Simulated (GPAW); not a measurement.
Runs of GPAW 26.7.0 on PtSe2 (Sudovikovite). It takes space group P-3m1 (No. 164, trigonal). Conventional cell: a = 3.724 Å, b = 3.724 Å, c = 5.062 Å, α = 90.00°, β = 90.00°, γ = 120.00°. Around Pt (site symmetry -3m) lie 6 Se at 2.49 Å. Se (site symmetry 3m) has 3 Pt at 2.49 Å as nearest neighbours. 

```tsv
task	level	potentials or basis	spin	cell	k mesh	eigensolver	optimizer	fmax	max steps	target pressure	gap on the mesh (eV)	pressure (GPa)	largest force (eV/Å)
relaxation of cell and atoms	BLYP+D3	PAW data sets generated in the run's folder for this functional, pw	off	relaxed to 10 GPa	6 × 6 × 4	davidson	BFGS	0.05 eV/Å	40	10 GPa	none	9.7	0.01
relaxation of cell and atoms	BP86+D3	PAW data sets generated in the run's folder for this functional, pw	off	relaxed to 2 GPa	6 × 6 × 4	-	LBFGS	0.01 eV/Å	60	2 GPa	none	2.0	-
band structure	RPBE	the program's PAW data sets (release 1.2.1) made for this functional, pw	SOC, no magnetisation	as given	6 × 6 × 4	-	-	-	-	-	-	10.1	0.68
band structure	PBEsol	PAW data sets generated in the run's folder for this functional, pw	SOC, no magnetisation	as given	8 × 8 × 5	-	-	-	-	-	-	(b)	(a)
band structure	AM05	PAW data sets generated in the run's folder for this functional, pw	SOC, no magnetisation	as given	6 × 6 × 4	-	-	-	-	-	-	2.0	0.21
```

Alike in all rows: cutoff (eV) 600; smearing fermi-dirac 0.05 eV.

**Question.** Fill in the values left out.

**Answer.** (a) 0.37; (b) 2.2.

Caveats: spin-orbit coupling was added after a scalar SCF, so levels and gaps hold it while energy, forces, pressure and moments don't (some runs); this program's spin-orbit splittings come out too wide for heavy elements (some runs); the real-space grid changes only in steps as the cell moves (some runs); pairwise dispersion overbinds metals, which lowers pressure and volume (some runs).

A k mesh can miss the band edges, and rows without SOC leave out spin-orbit coupling on Pt, Se.

A gap of «none» marks a metal or a gap under the smearing width.

Runs at the PBE level aren't shown here.

Wall times with 3 atoms in the input: AM05 band structure, 39 s; RPBE band structure, 45 s; BLYP+D3 cell relaxation, 75 s; PBEsol band structure, 87 s; BP86+D3 cell relaxation, 2.3 min. They ran on one thread of Intel Xeon 6975P-C (Granite Rapids) or Intel Xeon Platinum 8488C (Sapphire Rapids). This isn't a like-for-like benchmark. The hosts were shared, so the times are rough.
